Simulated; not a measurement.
Geometry optimisation: input, command and trajectory.

```yaml
crystal:
  lattice:
    - [3.4442182075, 1.9885203093, 6.1176746387]
    - [-3.4442182075, 1.9885203093, 6.1176746387]
    - [0.0, -3.9770406185, 6.1176746387]
  atoms:
    - { symbol: Na, position: [0.8022120429, 0.8022120429, 0.8022120429] }
    - { symbol: Na, position: [0.5, 0.5, 0.5] }
    - { symbol: Na, position: [0.1977879571, 0.1977879571, 0.1977879571] }
    - { symbol: "Y", position: [0.0, 0.0, 0.0] }
    - { symbol: Cl, position: [0.2270633951, 0.6246359362, 0.8920868932] }
    - { symbol: Cl, position: [0.8920868932, 0.2270633951, 0.6246359362] }
    - { symbol: Cl, position: [0.6246359362, 0.8920868932, 0.2270633951] }
    - { symbol: Cl, position: [0.3753640638, 0.1079131068, 0.7729366049] }
    - { symbol: Cl, position: [0.1079131068, 0.7729366049, 0.3753640638] }
    - { symbol: Cl, position: [0.7729366049, 0.3753640638, 0.1079131068] }
basis:
  ecutwfc: 420
kpoints:
  mp_grid: { grid: [6, 6, 6] }
hamiltonian:
  xc: pbe
scf:
  occupations: { method: gaussian, width: 0.02 }
output:
  forces: true
  stress: true
  eigenvalues: true
relax:
  adjacent_minimum: "off"
  f_tol: 0.01
  max_steps: 30
  cell: { stress_tol: 0.1, fix: [volume] }
```

```bash
dft run input.yaml --threads 2 --pin off --max-ram 5120MiB --backend cpu --events-out ev --progress --plain --runs-dir out
```

Level of theory: DFT PBE, scalar-relativistic, plane waves, PAW.

The volume is held at 0.91 times that of the relaxed cell.

Of 6 frames 5 are shown, positions in Å and forces in eV/Å; the SCF threshold varies from step to step. Steps run on the plane waves of an earlier cell, with a Pulay correction in the pressure. The basis is chosen afresh for the last frame, the zero of the energies, and at times for earlier ones too; energy and pressure step there, also at an unchanged geometry.

```xyz
10
Lattice="3.4442 1.9885 6.1177 -3.4442 1.9885 6.1177 0.0000 -3.9770 6.1177" Properties=species:S:1:pos:R:3:forces:R:3 pbc="T T T" step=1 free_energy_over_end_meV_per_atom=1.19 pressure_GPa=2.75
Na    0.0000    0.0000   14.7230    0.0000    0.0000    0.0009
Na    0.0000    0.0000    9.1765    0.0000    0.0000    0.0000
Na    0.0000    0.0000    3.6300    0.0000    0.0000   -0.0009
Y     0.0000    0.0000    0.0000    0.0000    0.0000    0.0000
Cl   -1.3693   -1.8542   10.6679    0.1497    0.0232   -0.0589
Cl    2.2905   -0.2587   10.6679   -0.0949    0.1181   -0.0589
Cl   -0.9212    2.1130   10.6679   -0.0548   -0.1412   -0.0589
Cl    0.9212   -2.1130    7.6851    0.0548    0.1412    0.0589
Cl   -2.2905    0.2587    7.6851    0.0949   -0.1181    0.0589
Cl    1.3693    1.8542    7.6851   -0.1497   -0.0232    0.0589
10
Lattice="3.4449 1.9889 6.1153 -3.4449 1.9889 6.1153 0.0000 -3.9778 6.1153" Properties=species:S:1:pos:R:3:forces:R:3 pbc="T T T" step=2 free_energy_over_end_meV_per_atom=1.10 pressure_GPa=2.03
Na    0.0000    0.0000   14.7470    0.0000    0.0000   -0.0115
Na    0.0000    0.0000    9.1729    0.0000    0.0000    0.0000
Na    0.0000    0.0000    3.5988    0.0000    0.0000    0.0115
Y     0.0000    0.0000    0.0000    0.0000    0.0000    0.0000
Cl   -1.3235   -1.8495   10.6743   -0.1375   -0.0214    0.0611
Cl    2.2634   -0.2214   10.6743    0.0873   -0.1083    0.0611
Cl   -0.9400    2.0709   10.6743    0.0502    0.1298    0.0611
Cl    0.9400   -2.0709    7.6715   -0.0502   -0.1298   -0.0611
Cl   -2.2634    0.2214    7.6715   -0.0873    0.1083   -0.0611
Cl    1.3235    1.8495    7.6715    0.1375    0.0214   -0.0611
10
Lattice="3.4375 1.9846 6.1416 -3.4375 1.9846 6.1416 0.0000 -3.9693 6.1416" Properties=species:S:1:pos:R:3:forces:R:3 pbc="T T T" step=3 free_energy_over_end_meV_per_atom=0.09 pressure_GPa=2.35
Na    0.0000    0.0000   14.7974    0.0000    0.0000    0.0092
Na    0.0000    0.0000    9.2124    0.0000    0.0000    0.0000
Na    0.0000    0.0000    3.6274    0.0000    0.0000   -0.0092
Y     0.0000    0.0000    0.0000    0.0000    0.0000    0.0000
Cl   -1.3410   -1.8460   10.7171   -0.0052   -0.0021    0.0056
Cl    2.2692   -0.2383   10.7171    0.0044   -0.0034    0.0056
Cl   -0.9282    2.0843   10.7171    0.0008    0.0056    0.0056
Cl    0.9282   -2.0843    7.7076   -0.0008   -0.0056   -0.0056
Cl   -2.2692    0.2383    7.7076   -0.0044    0.0034   -0.0056
Cl    1.3410    1.8460    7.7076    0.0052    0.0021   -0.0056
10
Lattice="3.4341 1.9827 6.1539 -3.4341 1.9827 6.1539 0.0000 -3.9653 6.1539" Properties=species:S:1:pos:R:3:forces:R:3 pbc="T T T" step=4 free_energy_over_end_meV_per_atom=0.05 pressure_GPa=2.36
Na    0.0000    0.0000   14.8315    0.0000    0.0000    0.0111
Na    0.0000    0.0000    9.2308    0.0000    0.0000    0.0000
Na    0.0000    0.0000    3.6301    0.0000    0.0000   -0.0111
Y     0.0000    0.0000    0.0000    0.0000    0.0000    0.0000
Cl   -1.3392   -1.8445   10.7400    0.0006   -0.0018    0.0009
Cl    2.2670   -0.2376   10.7400    0.0012    0.0014    0.0009
Cl   -0.9278    2.0821   10.7400   -0.0018    0.0004    0.0009
Cl    0.9278   -2.0821    7.7216    0.0018   -0.0004   -0.0009
Cl   -2.2670    0.2376    7.7216   -0.0012   -0.0014   -0.0009
Cl    1.3392    1.8445    7.7216   -0.0006    0.0018   -0.0009
10
Lattice="3.4279 1.9791 6.1759 -3.4279 1.9791 6.1759 0.0000 -3.9582 6.1759" Properties=species:S:1:pos:R:3:forces:R:3 pbc="T T T" step=6 free_energy_over_end_meV_per_atom=0.00 pressure_GPa=2.33
Na    0.0000    0.0000   14.9051    0.0000    0.0000    0.0032
Na    0.0000    0.0000    9.2639    0.0000    0.0000    0.0000
Na    0.0000    0.0000    3.6226    0.0000    0.0000   -0.0032
Y     0.0000    0.0000    0.0000    0.0000    0.0000    0.0000
Cl   -1.3339   -1.8456   10.7809   -0.0001    0.0011    0.0008
Cl    2.2653   -0.2324   10.7809   -0.0009   -0.0006    0.0008
Cl   -0.9314    2.0780   10.7809    0.0010   -0.0005    0.0008
Cl    0.9314   -2.0780    7.7468   -0.0010    0.0005   -0.0008
Cl   -2.2653    0.2324    7.7468    0.0009    0.0006   -0.0008
Cl    1.3339    1.8456    7.7468    0.0001   -0.0011   -0.0008
```

It took 68 s on 2 threads of Arm Neoverse V2, with other jobs on the host, peak memory 0.76 GiB.